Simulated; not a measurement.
# Spin–orbit splittings in ZrPt

```xyz
2
Lattice="3.3601 0.0000 0.0000 0.0000 3.3601 0.0000 0.0000 0.0000 3.3601" Properties=species:S:1:pos:R:3 pbc="T T T"
Zr    1.6801    1.6801    1.6801
Pt    0.0000    0.0000    0.0000
```

Atoms are numbered in the order listed.

Structure from Materials Project entry mp-11554 (possibly hypothetical), not relaxed further.

All numbers are computed: DFT, PBE, all-electron LAPW, scalar-relativistic; DFT, PBE, all-electron LAPW, Dirac equation with spin-orbit coupling.

The runs use a Γ-centred 10×10×10 k mesh, Fermi–Dirac smearing of 0.05 eV, basis error target 1 meV/atom, no spin polarisation.

Levels between -6 and 4 eV, each run counted from its own valence-band top where it has a gap, else its Fermi level. Scalar levels are listed once for both spins; with the coupling every spinor state is counted. Levels near the edges of the range can cross them.

Problem. At Γ (0.000, 0.000, 0.000) the scalar-relativistic levels are -5.42 (×2), -3.11 (×3), 0.80 (×2), 3.75 (×3). What are they with spin–orbit coupling?

Solution. -5.56 (×4), -3.35 (×4), -2.66 (×2), 0.83 (×4), 3.68 (×4), 3.94 (×2).

Problem. At R (0.500, 0.500, 0.500) the scalar-relativistic levels are -4.10 (×3), -2.38 (×3), -1.75 (×2), 1.96. What are they with spin–orbit coupling?

Solution. -4.48 (×4), -3.80 (×2), -2.88 (×2), -2.19 (×4), -1.66 (×4), 1.93 (×2).

Problem. At X (0.000, 0.500, 0.000) the scalar-relativistic levels are -5.26, -4.34, -3.81, -3.28 (×2), -2.66, -1.19 (×2), 0.52 (×2), 2.72. What are they with spin–orbit coupling?

Solution. -5.33 (×2), -4.64 (×2), -3.86 (×2), -3.70 (×2), -3.09 (×2), -2.43 (×2), -1.18 (×2), -1.08 (×2), 0.37 (×2), 0.64 (×2), 2.74 (×2).

Time and hardware: of two timed runs behind this (inputs of 2 atoms), the shorter took 38 s of wall time and the longer 4.6 min, on one thread of Arm Neoverse V2 (where recorded). Launch command: `dft run input.yaml --threads 1 --pin off --max-ram 2048MiB --backend cpu --events-out ev --progress --plain --runs-dir out`. Some hosts were shared, and the program was a development build.
